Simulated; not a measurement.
# Size and volume across substitutions in F

All numbers below come from DFT PBEsol, scalar-relativistic, plane waves, PAW. Run with 420 eV cutoff, 8×8×4 k-mesh, Gaussian smearing of 0.02 eV, no spin polarisation.

Reference structure (relaxed):

```cif
data_structure
_symmetry_space_group_name_H-M 'P 1'
_symmetry_Int_Tables_number 1
_cell_length_a 3.5062
_cell_length_b 3.5062
_cell_length_c 6.7877
_cell_angle_alpha 95.715
_cell_angle_beta 95.715
_cell_angle_gamma 61.347
_cell_volume 72.73
loop_
_atom_site_label
_atom_site_type_symbol
_atom_site_fract_x
_atom_site_fract_y
_atom_site_fract_z
_atom_site_occupancy
F1 F 0.92110 0.58585 0.09400 1
F2 F 0.41415 0.07890 0.40600 1
F3 F 0.07890 0.41415 0.90600 1
F4 F 0.58585 0.92110 0.59400 1
```

The F site (4 of 4 atoms in the primitive cell) was filled with other elements, and cell and atoms were relaxed; all kept the space group, which the relaxation cannot lower (axis ratios that it leaves free still change). L is the cube root of the primitive cell's volume, r the tabulated covalent radius (Cordero; sp³ for C, low spin for Mn, Fe and Co). The settings named are the parent's; mesh and smearing follow each cell, and collinear spin was used with O only.

Spin-orbit coupling is left out, which matters for the bands and energies of heavy elements.

```
element r (Å) V (Å³/atom) L (Å) gap (eV)  ΔH_f (eV/atom)
      F   0.57        18.18  4.174      3.17          -0.016
      O   0.66        23.49  4.546      1.81          -0.008
     Br   1.20        30.89  4.981      1.21           0.000
      I   1.39        39.82  5.421      0.78           0.000
```

Energies of formation count from the elements' standard states in the same functional (gases as molecules, bromine and mercury as crystals, carbon as graphite, phosphorus as black phosphorus), at zero temperature and without zero-point motion.

Gaps are Kohn–Sham gaps over the whole zone.

Task: Estimate the volume per atom with Cl (r = 1.02 Å) from a straight line of L against r. How good is the estimate?

Result: Least squares gives L = 3.539 + 1.300 r (Å), with an rms miss of 0.115 Å, so L = 4.865 Å and V = L³/4 = 28.78 Å³/atom. The calculation gives 27.11 Å³/atom: the estimate is off by +6.2 % (0.096 Å in L), no more than the line's rms miss. One radius scale is a crude guide here: covalent radii are averages over molecular and coordination compounds and ignore charge transfer, moments and the kind of bonding, which can differ among these elements. Cl shares its group with F, Br, I, so it has as many valence electrons, though the shells beneath differ.

Task: And its gap and formation energy?

Result: Cl is gapped by 2.03 eV, with ΔH_f = -0.099 eV/atom, the lowest of this series. A negative value alone doesn't make it stable against other structures or compounds.

Run times: 14 of the runs behind this (inputs of 2 to 4 atoms) took 0.98 to 96 s of wall time each (median 12 s), on 1 to 4 threads of Arm Neoverse V2 (where recorded). Launch command of the longest: `dft run input.yaml --threads 1 --pin off --max-ram 2560MiB --backend cpu --events-out ev --progress --plain --runs-dir out`. Some hosts were shared with other jobs. The program was a development build.
